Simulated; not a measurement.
## ZrB under changes of volume

One of the cells (12.568 Å³/atom); the others are scaled copies at fixed shape and fractional positions:

```
Zr B
1.0
     0.00000    2.32500    2.32500
     2.32500    0.00000    2.32500
     2.32500    2.32500    0.00000
Zr B
1 1
Direct
  0.00000 0.00000 0.00000
  0.50000 0.50000 0.50000
```

| Quantity | Value |
| --- | --- |
| Program | unnamed code |
| Functional | PBE |
| Potentials or basis | all-electron LAPW, scalar-relativistic |
| Cutoff | 266 eV (chosen from the basis error) |
| Basis error allowed | 0.0005 eV/atom |
| k mesh | 10 × 10 × 10 |
| Occupations | fermi-dirac, width 0.05 eV |
| Spin | no spin polarisation |

```csv
volume (Å³/atom),energy over the lowest point (meV/atom),pressure (GPa)
11.814,332.46,54.0
12.065,253.36,47.0
12.317,184.82,40.6
12.568,?,?
12.819,76.05,29.2
13.071,34.28,24.2
13.322,0.00,19.7
```

Q: What does the run at 12.568 Å³/atom give?

A: Energy over the lowest point 125.99 meV/atom; pressure 34.7 GPa.

Worked out: A Birch-Murnaghan fit of order 3 (a polynomial in V^(-2/3)) to the other rows has no minimum within the range. It gives 125.99 meV/atom at 12.568 Å³/atom, against the run's 125.99, and -dE/dV = 34.6 GPa, against 34.7.

Energies are extrapolated to zero smearing.

Timing: 7 timed runs behind this (PBE single point; inputs of 2 atoms) took 7.3 to 8.9 s of wall time each (median 8.3 s), on one thread of Arm Neoverse V1. Launch command: `dft run input.yaml --threads 1 --pin off --max-ram 2560MiB --backend cpu --events-out ev --progress --plain --runs-dir out`. The hosts were shared with other jobs. The program was a development build.
